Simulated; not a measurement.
# Convergence of GaIr

```yaml
crystal:
  lattice:
    - [3.00400, 0.00000, 0.00000]
    - [0.00000, 3.00400, 0.00000]
    - [0.00000, 0.00000, 3.00400]
  atoms:
    - { symbol: Ga, position: [0.00000, 0.00000, 0.00000] }
    - { symbol: Ir, position: [0.50000, 0.50000, 0.50000] }
```

Atoms are numbered in the order listed.

The cell comes from COD entry 1523837, which wasn't checked; take it as a given geometry.

No spin–orbit coupling, which matters for the heavy atoms here.

Level of theory: DFT, PBE, all-electron LAPW, scalar-relativistic.

Settings: a Γ-centred 12×12×12 k mesh, Fermi–Dirac smearing of 0.05 eV, basis error target 0.25 meV/atom, no spin polarisation. One setting is then changed at a time.

```csv
k mesh,free energy less the base's (meV/atom),P (GPa),cutoff chosen (eV)
12×12×12 (base),0.0,12.95,342
4×4×4,97.1,15.53,342
6×6×6,1.8,13.11,342
9×9×9,1.7,12.93,342
17×17×17,0.2,12.94,342
```

Time and hardware: 5 timed runs behind this (inputs of 2 atoms) took 3.9 to 46 s of wall time each (median 11 s), on one thread of Intel Xeon 6975P-C (Granite Rapids), where recorded. Some hosts were shared with other jobs. The program was a development build.
